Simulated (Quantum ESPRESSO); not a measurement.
# ScF3 (Pm-3m) in Quantum ESPRESSO: settings compared, part 2 of 2

Quantum ESPRESSO 7.5. The steps go on from the part before.

### Step 3. Phonons, BLYP

Input file pw.in:

```
&CONTROL
  calculation = 'scf'
  prefix = 'pwscf'
  outdir = './tmp'
  pseudo_dir = './pseudo'
  tprnfor = .true.
  tstress = .true.
  disk_io = 'low'
/
&SYSTEM
  ibrav = 0
  nat = 4
  ntyp = 2
  ecutwfc = 45
  ecutrho = 360
  nbnd = 24
  input_dft = 'blyp'
  occupations = 'smearing'
  smearing = 'fd'
  degauss = 0.00367493
/
&ELECTRONS
  conv_thr = 8d-10
  electron_maxstep = 120
  mixing_beta = 0.5
/
ATOMIC_SPECIES
Sc    44.9559 sc_pbe_v1.uspp.F.UPF
F     18.9984 f_pbe_v1.4.uspp.F.UPF
CELL_PARAMETERS angstrom
   4.0124500000    0.0000000000    0.0000000000
   0.0000000000    4.0124500000    0.0000000000
   0.0000000000    0.0000000000    4.0124500000
ATOMIC_POSITIONS angstrom
Sc     0.0000000000    0.0000000000    0.0000000000
F      0.0000000000    0.0000000000    2.0062250000
F      0.0000000000    2.0062250000    0.0000000000
F      2.0062250000    0.0000000000    0.0000000000
K_POINTS automatic
4 4 4 1 1 1
```

Input file relax.in:

```
&CONTROL
  calculation = 'vc-relax'
  prefix = 'pwscf'
  outdir = './tmp'
  pseudo_dir = './pseudo'
  tprnfor = .true.
  tstress = .true.
  disk_io = 'low'
  nstep = 40
  forc_conv_thr = 0.0001
  etot_conv_thr = 1d-06
/
&SYSTEM
  ibrav = 0
  nat = 4
  ntyp = 2
  ecutwfc = 45
  ecutrho = 360
  nbnd = 24
  input_dft = 'blyp'
  occupations = 'smearing'
  smearing = 'fd'
  degauss = 0.00367493
/
&ELECTRONS
  conv_thr = 8d-10
  electron_maxstep = 120
  mixing_beta = 0.5
/
&IONS
  ion_dynamics = 'bfgs'
/
&CELL
  cell_dynamics = 'bfgs'
  press = 0
  press_conv_thr = 0.2
/
ATOMIC_SPECIES
Sc    44.9559 sc_pbe_v1.uspp.F.UPF
F     18.9984 f_pbe_v1.4.uspp.F.UPF
CELL_PARAMETERS angstrom
   4.0124500000    0.0000000000    0.0000000000
   0.0000000000    4.0124500000    0.0000000000
   0.0000000000    0.0000000000    4.0124500000
ATOMIC_POSITIONS angstrom
Sc     0.0000000000    0.0000000000    0.0000000000
F      0.0000000000    0.0000000000    2.0062250000
F      0.0000000000    2.0062250000    0.0000000000
F      2.0062250000    0.0000000000    0.0000000000
K_POINTS automatic
4 4 4 1 1 1
```

Input file scf2.in:

```
&CONTROL
  calculation = 'scf'
  prefix = 'pwscf'
  outdir = './tmp'
  pseudo_dir = './pseudo'
  tprnfor = .true.
  tstress = .true.
  disk_io = 'low'
/
&SYSTEM
  ibrav = 0
  nat = 4
  ntyp = 2
  ecutwfc = 45
  ecutrho = 360
  nbnd = 24
  input_dft = 'blyp'
  occupations = 'fixed'
/
&ELECTRONS
  conv_thr = 1d-13
  electron_maxstep = 120
  mixing_beta = 0.5
  startingpot = 'file'
  startingwfc = 'file'
/
ATOMIC_SPECIES
Sc    44.9559 sc_pbe_v1.uspp.F.UPF
F     18.9984 f_pbe_v1.4.uspp.F.UPF
CELL_PARAMETERS angstrom
   4.0864140945    0.0000000000    0.0000000000
   0.0000000000    4.0864140945    0.0000000000
   0.0000000000    0.0000000000    4.0864140945
ATOMIC_POSITIONS angstrom
Sc     0.0000000000    0.0000000000    0.0000000000
F      0.0000000000    0.0000000000    2.0432070472
F      0.0000000000    2.0432070472    0.0000000000
F      2.0432070472    0.0000000000    0.0000000000
K_POINTS automatic
4 4 4 1 1 1
```

Input file ph.in:

```
phonons of ScF3
&INPUTPH
  prefix = 'pwscf'
  outdir = './tmp'
  tr2_ph = 1d-18
  fildyn = 'dyn'
  niter_ph = 90
  alpha_mix(1) = 0.7
  epsil = .true.
/
0.0000000000 0.0000000000 0.0000000000
```

Input file dynmat.in:

```
&INPUT
  fildyn = 'dyn'
  asr = 'crystal'
  lperm = .true.
  filout = 'dynmat.disp'
  fileig = 'dynmat.eig'
/
```

Input file dynmat_lo.in:

```
&INPUT
  fildyn = 'dyn'
  asr = 'crystal'
  filout = 'dynmat_lo.disp'
  fileig = 'dynmat_lo.eig'
  q(1) = 0
  q(2) = 0
  q(3) = 1
/
```

Potentials or basis: GBRV 1.5 PBE.

On the command line:

```console
$ OMP_NUM_THREADS=1 mpirun -n 4 pw.x -nk 2 -in pw.in > pw.out
$ OMP_NUM_THREADS=1 mpirun -n 4 pw.x -nk 2 -in relax.in > relax.out
$ OMP_NUM_THREADS=1 mpirun -n 4 pw.x -nk 2 -in scf2.in > scf2.out
$ OMP_NUM_THREADS=1 mpirun -n 4 ph.x -nk 2 -in ph.in > ph.out
$ OMP_NUM_THREADS=1 mpirun -n 1 dynmat.x -in dynmat.in > dynmat.out
$ OMP_NUM_THREADS=1 mpirun -n 1 dynmat.x -in dynmat_lo.in > dynmat_lo.out
```

pw.out:

```text
This program is part of the open-source Quantum ESPRESSO suite
     for quantum simulation of materials; please cite
         "P. Giannozzi et al., J. Phys.:Condens. Matter 21 395502 (2009);
         "P. Giannozzi et al., J. Phys.:Condens. Matter 29 465901 (2017);
         "P. Giannozzi et al., J. Chem. Phys. 152 154105 (2020);
     in publications or presentations arising from this work. More details at

     IMPORTANT: XC functional enforced from input :
     Exchange-correlation= BLYP
                           (   1   3   1   3   0   0   0)
     Any further DFT definition will be discarded
     Please, verify this is what you really want

     Message from routine setup:
     using ibrav=0 with symmetry is DISCOURAGED, use correct ibrav instead

     K-points division:     npool     =       2
     Subspace diagonalization in iterative solution of the eigenvalue problem:
     a serial algorithm will be used

     --------------------
     sticks:   dense  smooth     PW     G-vecs:    dense   smooth      PW
     Min         824     414    120                25150     8922    1400
     Max         825     415    121                25151     8923    1401
     Sum        1649     829    241                50301    17845    2801

     Using Slab Decomposition

     bravais-lattice index     =            0
     lattice parameter (alat)  =       7.5824  a.u.
     unit-cell volume          =     435.9388 (a.u.)^3
     number of atoms/cell      =            4
     number of atomic types    =            2
[... 73 lines left out ...]
     Check: negative core charge=   -0.000001

     Initial potential from superposition of free atoms

     starting charge      31.9976, renormalised to      32.0000
     Starting wfcs are   25 randomized atomic wfcs

     Self-consistent Calculation

     iteration #  1     ecut=    45.00 Ry     beta= 0.50
     Davidson diagonalization with overlap
     ethr =  1.00E-02,  avg # of iterations =  5.2

     total energy              =    -240.45538186 Ry
     estimated scf accuracy    <       0.71554637 Ry
[... 50 lines left out ...]
     iteration #  9     ecut=    45.00 Ry     beta= 0.50
     Davidson diagonalization with overlap
     ethr =  1.47E-11,  avg # of iterations =  2.0

     End of self-consistent calculation

          k = 0.1250 0.1250 0.1250 (  2214 PWs)   bands (ev):

   -46.0338 -24.7602 -24.7577 -24.7577 -19.9322 -19.7038 -19.7038  -1.9683
    -1.9133  -1.9133  -0.9973  -0.9667  -0.9667  -0.6711  -0.6711  -0.5992
     6.4935   6.5129   6.5129   8.3171   8.3171   8.4461  15.1160  15.1160
[... 15 lines left out ...]
   -46.0237 -25.0503 -25.0484 -25.0484 -19.1953 -19.1552 -19.1552  -2.9037
    -2.8357  -2.8357  -2.1889  -2.1352  -2.1352  -0.2396  -0.2396  -0.1916
     7.5865   7.6098   7.6098  10.2486  10.2486  11.6820  13.6434  14.4435

     the Fermi energy is     4.7311 ev

!    total energy              =    -240.70124051 Ry
     estimated scf accuracy    <          3.8E-10 Ry
     smearing contrib. (-TS)   =      -0.00000000 Ry
     internal energy E=F+TS    =    -240.70124051 Ry

     The total energy is F=E-TS. E is the sum of the following terms:
     one-electron contribution =    -165.33299199 Ry
     hartree contribution      =      94.76925004 Ry
     xc contribution           =     -41.42182626 Ry
     ewald contribution        =    -128.71567231 Ry

     convergence has been achieved in   9 iterations

     Forces acting on atoms (cartesian axes, Ry/au):

     atom    1 type  1   force =     0.00000000    0.00000000    0.00000000
     atom    2 type  2   force =     0.00000000    0.00000000    0.00000000
     atom    3 type  2   force =     0.00000000    0.00000000    0.00000000
     atom    4 type  2   force =     0.00000000    0.00000000    0.00000000

     Total force =     0.000000     Total SCF correction =     0.000000

     Computing stress (Cartesian axis) and pressure

          total   stress  (Ry/bohr**3)                   (kbar)     P=       54.31
   0.00036918   0.00000000   0.00000000           54.31        0.00        0.00
   0.00000000   0.00036918   0.00000000            0.00       54.31        0.00
   0.00000000   0.00000000   0.00036918            0.00        0.00       54.31

=------------------------------------------------------------------------------=
   JOB DONE.
=------------------------------------------------------------------------------=
```

scf2.out:

```text
This program is part of the open-source Quantum ESPRESSO suite
     for quantum simulation of materials; please cite
         "P. Giannozzi et al., J. Phys.:Condens. Matter 21 395502 (2009);
         "P. Giannozzi et al., J. Phys.:Condens. Matter 29 465901 (2017);
         "P. Giannozzi et al., J. Chem. Phys. 152 154105 (2020);
[... 178 lines left out ...]
   0.00000000   0.00000442   0.00000000            0.00        0.65        0.00
   0.00000000   0.00000000   0.00000442            0.00        0.00        0.65

=------------------------------------------------------------------------------=
   JOB DONE.
=------------------------------------------------------------------------------=
```

Results:

* Free energy: -3274.9675 eV
* Relaxed volume: 17.06 Å³/atom
* Relaxed cell: a = 4.086 Å, b = 4.086 Å, c = 4.086 Å, α = 90.00°, β = 90.00°, γ = 90.00°
* Space group after relaxing (to 0.05 Å): Pm-3m (No. 221)
* Pressure after relaxing: 0.1 GPa
* Electronic dielectric tensor (diagonal): 2.20
* Born charges (mean of the diagonal): Sc +3.95; F -1.31 e
* Highest phonon frequency at Γ, LO-TO splitting left out: 427 cm⁻¹
* Static dielectric tensor (diagonal): 8.11

Step by step:
```csv
step,energy change (eV),largest force (eV/Å),pressure (GPa),volume (Å³)
1,0.0000,0.0000,5.43,64.60
2,-0.0446,0.0000,2.55,66.40
3,-0.0587,0.0000,0.19,68.09
4,-0.0588,0.0000,0.01,68.23
5,-0.0588,0.0000,0.00,68.24
```

Final structure:
```yaml
crystal:
  lattice:
    - [4.08641, 0.00000, 0.00000]
    - [0.00000, 4.08641, 0.00000]
    - [0.00000, 0.00000, 4.08641]
  atoms:
    - { symbol: Sc, position: [0.00000, 0.00000, 0.00000] }
    - { symbol: F, position: [0.00000, 0.00000, 0.50000] }
    - { symbol: F, position: [0.00000, 0.50000, 0.00000] }
    - { symbol: F, position: [0.50000, 0.00000, 0.00000] }
```

Phonon frequencies in cm⁻¹ (negative: imaginary):
```csv
q point,frequencies
"(0.000, 0.000, 0.000)",-18 -18 -18 136 136 136 201 201 201 427 427 427
```

Electronic dielectric tensor:
```
2.20 0.00 0.00
0.00 2.20 0.00
0.00 0.00 2.20
```

Born effective charge tensors (e):
atom 1, Sc
```
3.95 0.00 0.00
0.00 3.95 0.00
0.00 0.00 3.95
```
atom 2, F
```
-0.66  0.00  0.00
 0.00 -0.66  0.00
 0.00  0.00 -2.62
```
atom 3, F
```
-0.66  0.00  0.00
 0.00 -2.62  0.00
 0.00  0.00 -0.66
```
atom 4, F
```
-2.62  0.00  0.00
 0.00 -0.66  0.00
 0.00  0.00 -0.66
```

Optical modes at Γ, degenerate ones joined, polar ones without the macroscopic field:
```tsv
cm⁻¹	components	symmetry	active in	IR intensity, summed ((D/Å)²/amu)
136	3	T2u	silent	0.00
201	3	T1u	IR	14.52
427	3	T1u	IR	37.69
```

Zone-centre frequencies without and with the macroscopic field along z (cm⁻¹):
|  | optical modes in rising order |
| --- | --- |
| without | 136 136 136 201 201 201 427 427 427 |
| with the field | 136 136 136 201 201 259 427 427 634 |

Static dielectric tensor, electrons and zone-centre modes:
```
8.11 0.00 0.00
0.00 8.11 0.00
0.00 0.00 8.11
```

Caveat: the potentials were made for another functional, which shifts forces and pressure.

### Step 4. Phonons, vdW-DF-cx

Changes to pw.in since step 3:

```diff
@@ -16,3 +16,3 @@
   nbnd = 24
-  input_dft = 'blyp'
+  input_dft = 'vdw-df-cx'
   occupations = 'smearing'
```

Changes to relax.in since step 3:

```diff
@@ -19,3 +19,3 @@
   nbnd = 24
-  input_dft = 'blyp'
+  input_dft = 'vdw-df-cx'
   occupations = 'smearing'
```

Input file scf2.in:

```
&CONTROL
  calculation = 'scf'
  prefix = 'pwscf'
  outdir = './tmp'
  pseudo_dir = './pseudo'
  tprnfor = .true.
  tstress = .true.
  disk_io = 'low'
/
&SYSTEM
  ibrav = 0
  nat = 4
  ntyp = 2
  ecutwfc = 45
  ecutrho = 360
  nbnd = 24
  input_dft = 'vdw-df-cx'
  occupations = 'fixed'
/
&ELECTRONS
  conv_thr = 1d-13
  electron_maxstep = 120
  mixing_beta = 0.5
  startingpot = 'file'
  startingwfc = 'file'
/
ATOMIC_SPECIES
Sc    44.9559 sc_pbe_v1.uspp.F.UPF
F     18.9984 f_pbe_v1.4.uspp.F.UPF
CELL_PARAMETERS angstrom
   4.0365332827    0.0000000000    0.0000000000
   0.0000000000    4.0365332827    0.0000000000
   0.0000000000    0.0000000000    4.0365332827
ATOMIC_POSITIONS angstrom
Sc     0.0000000000    0.0000000000    0.0000000000
F      0.0000000000    0.0000000000    2.0182666413
F      0.0000000000    2.0182666413    0.0000000000
F      2.0182666413    0.0000000000    0.0000000000
K_POINTS automatic
4 4 4 1 1 1
```

ph.in is that of step 3.

dynmat.in is that of step 3.

dynmat_lo.in is that of step 3.

Potentials or basis: GBRV 1.5 PBE.

On the command line:

```console
$ OMP_NUM_THREADS=1 mpirun -n 4 pw.x -nk 2 -in pw.in > pw.out
$ OMP_NUM_THREADS=1 mpirun -n 4 pw.x -nk 2 -in relax.in > relax.out
$ OMP_NUM_THREADS=1 mpirun -n 4 pw.x -nk 2 -in scf2.in > scf2.out
$ OMP_NUM_THREADS=1 mpirun -n 4 ph.x -nk 2 -in ph.in > ph.out
$ OMP_NUM_THREADS=1 mpirun -n 1 dynmat.x -in dynmat.in > dynmat.out
$ OMP_NUM_THREADS=1 mpirun -n 1 dynmat.x -in dynmat_lo.in > dynmat_lo.out
```

pw.out:

```text
This program is part of the open-source Quantum ESPRESSO suite
     for quantum simulation of materials; please cite
         "P. Giannozzi et al., J. Phys.:Condens. Matter 21 395502 (2009);
         "P. Giannozzi et al., J. Phys.:Condens. Matter 29 465901 (2017);
         "P. Giannozzi et al., J. Chem. Phys. 152 154105 (2020);
     in publications or presentations arising from this work. More details at

     IMPORTANT: XC functional enforced from input :
     Exchange-correlation= VDW-DF-CX
                           (   1   4  27   0   1   0   0)
     Any further DFT definition will be discarded
     Please, verify this is what you really want

     Message from routine setup:
     using ibrav=0 with symmetry is DISCOURAGED, use correct ibrav instead

     K-points division:     npool     =       2
     Subspace diagonalization in iterative solution of the eigenvalue problem:
     a serial algorithm will be used

     --------------------
     sticks:   dense  smooth     PW     G-vecs:    dense   smooth      PW
[... 211 lines left out ...]
     7.4058   7.4296   7.4296  10.0864  10.0864  11.2576  13.4575  14.3680

     the Fermi energy is     4.6807 ev

!    total energy              =    -240.70621135 Ry
     estimated scf accuracy    <          7.8E-10 Ry
     smearing contrib. (-TS)   =      -0.00000000 Ry
     internal energy E=F+TS    =    -240.70621135 Ry

     The total energy is F=E-TS. E is the sum of the following terms:
     one-electron contribution =    -165.12140368 Ry
     hartree contribution      =      94.48984231 Ry
     xc contribution           =     -41.35897767 Ry
     ewald contribution        =    -128.71567231 Ry

     convergence has been achieved in   9 iterations

     Forces acting on atoms (cartesian axes, Ry/au):

     atom    1 type  1   force =     0.00000000    0.00000000    0.00000000
     atom    2 type  2   force =     0.00000000    0.00000000    0.00000000
     atom    3 type  2   force =     0.00000000    0.00000000    0.00000000
     atom    4 type  2   force =     0.00000000    0.00000000    0.00000000

     Total force =     0.000000     Total SCF correction =     0.000000

     Computing stress (Cartesian axis) and pressure

          total   stress  (Ry/bohr**3)                   (kbar)     P=       17.63
   0.00011983   0.00000000   0.00000000           17.63        0.00        0.00
   0.00000000   0.00011983   0.00000000            0.00       17.63        0.00
   0.00000000   0.00000000   0.00011983            0.00        0.00       17.63

=------------------------------------------------------------------------------=
   JOB DONE.
=------------------------------------------------------------------------------=
```

Results:

- Free energy: -3274.9812 eV
- Relaxed volume: 16.44 Å³/atom
- Relaxed cell: a = 4.037 Å, b = 4.037 Å, c = 4.037 Å, α = 90.00°, β = 90.00°, γ = 90.00°
- Space group after relaxing (to 0.05 Å): Pm-3m (No. 221)
- Pressure after relaxing: 0.0 GPa
- Electronic dielectric tensor (diagonal): 2.22
- Born charges (mean of the diagonal): Sc +3.98; F -1.32 e
- Highest phonon frequency at Γ, LO-TO splitting left out: 445 cm⁻¹
- Static dielectric tensor (diagonal): 8.17

Step by step:
| step | energy change (eV) | largest force (eV/Å) | pressure (GPa) | volume (Å³) |
| --- | --- | --- | --- | --- |
| 1 | 0.0000 | 0.0000 | 1.76 | 64.60 |
| 2 | -0.0047 | 0.0000 | 0.87 | 65.18 |
| 3 | -0.0063 | 0.0000 | 0.02 | 65.76 |
| 4 | -0.0063 | 0.0000 | 0.00 | 65.77 |

Final structure:
```xyz
4
Lattice="4.0365 0.0000 0.0000 0.0000 4.0365 0.0000 0.0000 0.0000 4.0365" Properties=species:S:1:pos:R:3 pbc="T T T"
Sc    0.0000    0.0000    0.0000
F     0.0000    0.0000    2.0183
F     0.0000    2.0183    0.0000
F     2.0183    0.0000    0.0000
```

Phonon frequencies in cm⁻¹ (negative: imaginary):
| q point | frequencies |
| --- | --- |
| (0.000, 0.000, 0.000) | -19 -19 -19 128 128 128 195 195 195 445 445 445 |

Electronic dielectric tensor:
```
2.22 0.00 0.00
0.00 2.22 0.00
0.00 0.00 2.22
```

Born effective charge tensors (e):
atom 1, Sc
```
3.98 0.00 0.00
0.00 3.98 0.00
0.00 0.00 3.98
```
atom 2, F
```
-0.65  0.00  0.00
 0.00 -0.65  0.00
 0.00  0.00 -2.66
```
atom 3, F
```
-0.65  0.00  0.00
 0.00 -2.66  0.00
 0.00  0.00 -0.65
```
atom 4, F
```
-2.66  0.00  0.00
 0.00 -0.65  0.00
 0.00  0.00 -0.65
```

Optical modes at Γ, degenerate ones joined, polar ones without the macroscopic field:
| cm⁻¹ | components | symmetry | active in | IR intensity, summed ((D/Å)²/amu) |
| --- | --- | --- | --- | --- |
| 128 | 3 | T2u | silent | 0.00 |
| 195 | 3 | T1u | IR | 13.23 |
| 444 | 3 | T1u | IR | 40.12 |

Zone-centre frequencies without and with the macroscopic field along z (cm⁻¹):
|  | optical modes in rising order |
| --- | --- |
| without | 128 128 128 195 195 195 444 444 444 |
| with the field | 128 128 128 195 195 253 444 444 657 |

Static dielectric tensor, electrons and zone-centre modes:
```
8.17 0.00 0.00
0.00 8.17 0.00
0.00 0.00 8.17
```

Caveat: the potentials were made for another functional, which shifts forces and pressure.

### Step 5. Summary

| level | pressure (GPa) |
| --- | --- |
| AM05 | 0.0 |
| BLYP | 0.1 |
| vdW-DF-cx | 0.0 |

Alike in all rows: task phonons; potentials or basis GBRV 1.5 PBE; no spin polarisation; cell relaxed; k mesh 4 × 4 × 4, shifted; cutoff (eV) 612; smearing fermi-dirac 0.05 eV.

Caveats: the potentials were made for another functional, which shifts forces and pressure.

Total energies depend on the potentials used, so only differences within one code and one set of settings carry meaning.
